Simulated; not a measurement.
CaSi under changes of volume

One of the cells (24.217 Å³/atom); the others are scaled copies at fixed shape and fractional positions:

```
CELL_PARAMETERS angstrom
2.29500 -5.39750 0.00000
2.29500 5.39750 0.00000
0.00000 0.00000 3.91000
ATOMIC_POSITIONS crystal
Ca 0.36000 0.64000 0.25000
Ca 0.64000 0.36000 0.75000
Si 0.07000 0.93000 0.25000
Si 0.93000 0.07000 0.75000
```

```yaml
Program: an electronic-structure code
Functional: PBE
Potentials_or_basis: built-in PAW
Cutoff: "420 eV (not typed: the program's choice for these potentials)"
k_mesh: 6 × 6 × 7
Occupations: fermi-dirac, width 0.05 eV
Spin: no spin polarisation
```

```tsv
volume (Å³/atom)	energy over the lowest point (meV/atom)	pressure (GPa)	largest force (eV/Å)
22.764	7.38	2.5	0.031
23.248	1.77	1.2	0.078
23.733	0.00	0.0	0.123
24.217	1.67	-1.1	0.164
24.701	6.43	-2.0	0.201
25.186	?	?	?
25.670	24.00	-3.7	0.268
```

Q: What does the run at 25.186 Å³/atom give?

A: Energy over the lowest point 13.97 meV/atom; pressure -2.9 GPa; largest force 0.236 eV/Å.

Worked out: A Birch-Murnaghan fit of order 3 (a polynomial in V^(-2/3)) to the other rows has its minimum at 23.73 Å³/atom with B0 = V·E''(V) = 56 GPa and B' = 4.3 at fixed shape and positions, which overstates the stiffness. It gives 13.98 meV/atom at 25.186 Å³/atom, against the run's 13.97, and -dE/dV = -2.9 GPa, against -2.9.

Energies are extrapolated to zero smearing.

Time and hardware: 7 timed runs behind this (PBE single point; inputs of 4 atoms) took 2.5 to 3.6 s of wall time each (median 2.7 s), on 2 threads of Arm Neoverse V1. Launch command: `dft run input.yaml --threads 2 --pin off --max-ram 5120MiB --backend cpu --events-out ev --progress --plain --runs-dir out`. The hosts were shared with other jobs. The program was a development build.
